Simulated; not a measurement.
Property card for CsBi2

Method: DFT PBE, scalar-relativistic, plane waves, PAW.

Cutoff 420 eV; k points 6×6×6 on the computed 6-atom cell (Γ-centred); Gaussian smearing, width 0.10 eV; no spin polarisation.

The structure is relaxed at this level of theory with its symmetry kept. Whether it is the stable form of this composition wasn't checked.

```
Cs Bi
1.0
     0.00000    4.90899    4.90899
     4.90899    0.00000    4.90899
     4.90899    4.90899    0.00000
Cs Bi
2 4
Direct
  0.50000 0.50000 0.50000
  0.75000 0.75000 0.75000
  0.62500 0.12500 0.12500
  0.12500 0.12500 0.12500
  0.12500 0.12500 0.62500
  0.12500 0.62500 0.12500
```

* Space group: Fd-3m (No. 227)
* Volume per atom: 39.43 Å³
* Formation energy from the elements' standard states (uncorrected): -0.341 eV/atom
* Kohn–Sham band gap: none (metal)
* Density of states at the Fermi level: 4.80 states/eV per cell
* Löwdin character within 0.5 eV of the Fermi level: Bi 6p 89 %, unprojected 6 %
* Bulk modulus: 27.6 GPa
* Its pressure derivative: 4.6
* Bader charges (e): Cs (2 in the cell) 0.64, Bi (4 in the cell) -0.32

Spin-orbit coupling is left out, which matters for the bands of heavy elements.

Cost: 9 runs of about 2.6 core-minutes in all, on AMD EPYC 7B13 (Zen 3) (shared hosts).